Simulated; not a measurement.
## BN: the change of force along direction with displacement

All results are calculated. One atom of a crystal moved along a line, all else fixed, by plane-wave density functional theory with PAW datasets, free energies less that of the undisturbed cell, pressure positive in compression; scalar-relativistic.

The cell before atoms are moved (space group Fmm2, No. 42):
```
CELL_PARAMETERS angstrom
0.00000 0.00000 4.33770
2.50770 3.33950 2.16880
-2.50770 3.33950 2.16880
ATOMIC_POSITIONS crystal
B 0.50010 0.75000 0.25000
B 0.50010 0.25000 0.75000
B 0.00010 0.50000 0.50000
B 0.00010 0.00000 0.00000
N 0.16660 0.75000 0.25000
N 0.16660 0.25000 0.75000
N 0.66660 0.50000 0.50000
N 0.66660 0.00000 0.00000
```

Settings of every row: functional PBE; dispersion D3(BJ); spin none; wave cutoff 420 eV; k mesh 6x6x6; occupations gaussian; smearing width 0.05 eV; k shift 0x0x0; start relaxed; moved atom 1; direction 0, 0, -1 Cartesian unit vector.

Limits: the cell comes from a prototype or a list of computed structures and needn't be the stable phase.

| row | displacement (Å) | force along direction (eV/Å summed over the moved atoms) | energy change (eV a cell) | pressure (GPa) |
| --- | --- | --- | --- | --- |
| 1 | -0.2 | 7.37 | 0.812 | 3.209 |
| 2 | -0.1333 | 5.40 | 0.3834 | 1.523 |
| 3 | -0.0667 | 2.96 | 0.102 | 0.398 |
| 4 | 0 | 0.00 | 0 | -0.011 |
| 5 | 0.0333 | ? | ? | ? |
| 6 | 0.0667 | -3.61 | 0.1164 | 0.47 |
| 7 | 0.1 | -5.72 | 0.2712 | 1.103 |
| 8 | 0.1333 | -8.09 | 0.5004 | 2.033 |
| 9 | 0.1667 | -10.77 | 0.8144 | 3.295 |
| 10 | 0.2 | -13.80 | 1.2223 | 4.913 |

Question: what force along direction should row 5 give?

Worked fit of force along direction. Take t = displacement, in Å. The shown rows have t = -0.2, -0.1333, -0.0667, 0, 0.0667, 0.1, 0.1333, 0.1667, 0.2. Least squares give force along direction = 0.086 − 51.79 × t − 81.52 × t² eV/Å summed over the moved atoms; a straight line predicts inner rows, each left out in turn, worse (root mean square 1 against 0.2 eV/Å summed over the moved atoms). The rows lie off it by 0.19, -0.14, -0.22, -0.09, 0.12, 0.19, 0.18, 0.04, -0.27 (root mean square 0.17 eV/Å summed over the moved atoms), a smooth pattern that one more power would take up: the form is only approximate. The withheld row has t = 0.0333, so the fit gives 0.086 − 51.79 × (0.0333) − 81.52 × (0.0333)² = -1.73 eV/Å summed over the moved atoms.

The calculation gave -1.71 eV/Å summed over the moved atoms. The fit lies 0.02 eV/Å summed over the moved atoms (1.2 % of the value, 0.094 % of the column's range) below it; its largest miss of a shown row is 0.27 eV/Å summed over the moved atoms.

The other values of row 5: energy change 0.028 eV a cell; pressure 0.107 GPa.
